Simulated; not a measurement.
The cell is a 4-atom cell of Ca2AsI started from a crystallographic database; cell and atoms were relaxed with r2SCAN. Ca is surrounded by 3 As at 2.91 Å and 3 I at 3.41 Å; As is surrounded by 6 Ca at 2.91 Å; I is surrounded by 6 Ca at 3.41 Å.

Space group R-3m:H (No. 166). a = 4.383 Å, b = 4.383 Å, c = 22.372 Å, α = 90.00°, β = 90.00°, γ = 120.00°

| atom | site | symmetry | x | y | z |
| --- | --- | --- | --- | --- | --- |
| Ca | 6c | 3m | 0.3333 | 0.6667 | 0.8978 |
| As | 3b | -3m | 0.6667 | 0.3333 | 0.8333 |
| I | 3a | -3m | 0.0000 | 0.0000 | 0.0000 |

The questions ask for values computed with an electronic-structure code on this geometry. Calculated for a static, non-magnetic cell.

Given (8×8×8 mesh): With PBE the valence top lies at Γ and the conduction bottom at F, 1.54 eV higher; the smallest vertical gap, at F, is 1.85 eV.

Question: Estimate the gap with LDA on 8×8×8.

Answer: With LDA the valence top lies at Γ and the conduction bottom at F, 1.46 eV higher; the smallest vertical gap, at F, is 1.75 eV. The gap differs by -0.08 eV from PBE's.

Question: Estimate the gap with PBE+SOC on 8×8×8.

Answer: PBE+SOC gives an indirect gap of 1.45 eV, from Γ to F; the least direct gap is 1.81 eV at F. The gap differs by -0.09 eV from PBE's.

Question: Estimate the gap with r2SCAN on 8×8×8.

Answer: The r2SCAN gap is indirect, 1.88 eV (Γ to F), below the direct gap of 2.19 eV at F. The gap differs by +0.34 eV from PBE's.

Question: What does G0W0@PBE with 370 empty bands, a screening cutoff of 120 eV and a 4×4×4 mesh give?

Answer: 2.69 eV (the shift on the mesh added to PBE's least gap). Over the mesh points the PBE gap of 1.54 eV becomes a quasiparticle gap of 2.69 eV (Γ to F), a change of +1.15 eV. Renormalisation factors Z lie between 0.73 and 0.79. G0W0 values are finite-basis, finite-mesh values.

Question: Roughly how does the cost of the PBE+SOC run (8×8×8) compare with r2SCAN's (8×8×8)?

Answer: About 4 times as much (100 core-seconds against 26 core-seconds, on a shared machine).

Question: Relaxed again with PBEsol, is the cell stable at the zone centre, and where do its optical modes lie?

Answer: The zone-centre optical frequencies run from 62 to 231 cm⁻¹, none imaginary (the rest of the zone wasn't tested). With the long-range field the highest mode reaches 251 cm⁻¹. By the program's warning the force constants, and with them frequencies and ε⁰, aren't converged on this mesh.

Question: How do the levels compare, in gap and in cost?

Answer: Taking G0W0@PBE (370 empty bands, 120 eV, 4×4×4), 2.69 eV, as the yardstick (a computed one, not at the basis limit), r2SCAN comes nearest, -0.81 eV off; G0W0 itself took about 25 times r2SCAN's cost. The others: PBE -1.15, LDA -1.23 eV. The yardstick's own error is a tenth of an eV or more. Spin-orbit coupling moves the least or the direct gap by up to 0.09 eV, so it is at the margin where a tenth of an eV counts. Among these functionals the gap stays indirect.

Only the levels marked +SOC include spin-orbit coupling.
